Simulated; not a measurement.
ZnPt under changes of volume

One of the cells (14.395 Å³/atom); the others are scaled copies at fixed shape and fractional positions:

```
Pt Zn
1.0
     2.86400    0.00000    0.00000
     0.00000    2.86400    0.00000
     0.00000    0.00000    3.51000
Pt Zn
1 1
Cartesian
  0.0000 0.0000 0.0000
  1.4320 1.4320 1.7550
```

| Quantity | Value |
| --- | --- |
| Program | unnamed code |
| Functional | PBEsol |
| Potentials or basis | built-in PAW |
| Cutoff | 420 eV (not typed: the program's choice for these potentials) |
| k mesh | 9 × 9 × 8 |
| Occupations | fermi-dirac, width 0.05 eV |
| Spin | no spin polarisation |

```csv
volume (Å³/atom),energy over the lowest point (meV/atom),pressure (GPa)
13.532,?,?
13.820,0.00,2.1
14.107,0.07,-2.1
14.395,7.23,-5.8
14.683,20.62,-9.0
14.971,39.48,-11.9
15.259,63.15,-14.4
```

What does the run at 13.532 Å³/atom give?

Energy over the lowest point 7.98 meV/atom; pressure 6.9 GPa.

Worked out: A Birch-Murnaghan fit of order 3 (a polynomial in V^(-2/3)) to the other rows has its minimum at 13.96 Å³/atom with B0 = V·E''(V) = 204 GPa and B' = 5.3 at fixed shape and positions, which overstates the stiffness. It gives 7.98 meV/atom at 13.532 Å³/atom, against the run's 7.98, and -dE/dV = 6.9 GPa, against 6.9.

Energies are extrapolated to zero smearing.

Caveats: the PAW data sets come from PBE, with cores solved anew for the run's functional, which leaves a small shift of forces and pressure.

Cost: 7 timed runs behind this (PBEsol single point; inputs of 2 atoms) needed 1.5 to 1.9 s of wall time each (median 1.6 s), on 2 threads of Intel Xeon Platinum 8259CL (Skylake/Cascade Lake). Launch command: `dft run input.yaml --threads 2 --pin off --max-ram 5632MiB --backend cpu --events-out ev --progress --plain --runs-dir out`. The hosts were shared, and the program was a development build.
